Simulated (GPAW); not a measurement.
**TiSi in GPAW: convergence with convergence criteria**

The system is TiSi.

```xyz
2
Lattice="3.7989 0.0000 0.0000 0.0000 1.8067 2.1395 0.0000 -1.8067 2.1395" Properties=species:S:1:pos:R:3 pbc="T T T"
Ti    0.0000    0.0000    0.1919
Si    1.8995    0.0000    2.3819
```

The cell comes from a database or a generator and needn't be the stable form of this composition.

| Property | Result |
| --- | --- |
| Program | GPAW 26.7.0 |
| Task | convergence study |
| Functional | r2SCAN |
| Potentials or basis | GPAW PAW data sets (gpaw-data 1.2.1) |
| Cutoff | 600 eV |
| Basis | pw |
| k mesh | 5 × 7 × 7 |
| Occupations | fermi-dirac, width 0.05 eV |
| Spin | no spin polarisation |

These are the settings of the first run; the series varies convergence criteria, with any setting tied to it.

Hardware: 1 thread of Arm Neoverse V1 (shared host).

| convergence criteria | energy less the tightest run, at zero smearing (meV/atom) | SCF cycles | CPU time (s) | peak memory (GiB) |
| --- | --- | --- | --- | --- |
| density=0.001 energy=0.01 eigenstates=0.0001 | 0.00 | 9 | 36 | 0.24 |
| default | 0.00 | 11 | 48 | 0.24 |
| density=1e-05 energy=1e-05 | 0.00 | 12 | 50 | 0.24 |
| density=1e-05 forces=0.0001 | 0.00 | 13 | 52 | 0.24 |
| density=1e-06 energy=1e-06 eigenstates=1e-10 | 0.00 | 13 | 55 | 0.24 |

Against the tightest run, the energy stays within 1 meV/atom from density=0.001 energy=0.01 eigenstates=0.0001 on. The tightest run that finished is the yardstick and may itself not be fully converged.
